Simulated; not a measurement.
Computed with an electronic-structure code, DFT PBE, scalar-relativistic, plane waves, PAW. All cells share a 420 eV cutoff and Γ-centred k meshes spaced at most 0.3 Å⁻¹ (0.19 for metals, 2π included).

Temperature and zero-point effects are left out. Larger cells and other orderings weren't all tried, so the list isn't exhaustive. For metals, differences of a few meV/atom aren't resolved. No run with spin kept a moment.

22 distinct structures were compared, and 4 of them are shown here.

(1) Which of these relaxed structures of V is the lowest in energy?
A.

```
V
1.0
     3.45632    0.00000    0.00000
     0.00000    3.45632    0.00000
     0.00000    0.00000    6.39051
V
5
Direct
  0.50000 0.00000 0.30218
  0.00000 0.50000 0.69782
  0.00000 0.50000 0.30218
  0.50000 0.00000 0.69782
  0.00000 0.00000 0.00000
```

B.

```
V
1.0
    -1.49851    1.49851    1.49851
     1.49851   -1.49851    1.49851
     1.49851    1.49851   -1.49851
V
1
Cartesian
  0.0000 0.0000 0.0000
```

C.

```
V
1.0
     2.44767    0.00000    0.00000
     0.00000    2.44767    0.00000
     0.00000    0.00000    2.44767
V
1
Cartesian
  0.0000 0.0000 0.0000
```

D.

```
V
1.0
     1.42388    0.82207    1.96459
    -1.42388    0.82207    1.96459
     0.00000   -1.64415    1.96459
V
1
Cartesian
  0.0000 0.0000 0.0000
```

Results:

(1) B. The Im-3m (No. 229) one; the nearest of the others lies 244 meV/atom higher.

Run times: 44 of the runs behind this (PBE cell relaxation) needed 2.4 s to 5.8 min of wall time each (median 54 s), on 1 to 8 threads of various Arm Neoverse and Intel Xeon processors (where recorded). Some hosts were shared, so the times are rough. The program was a development build.
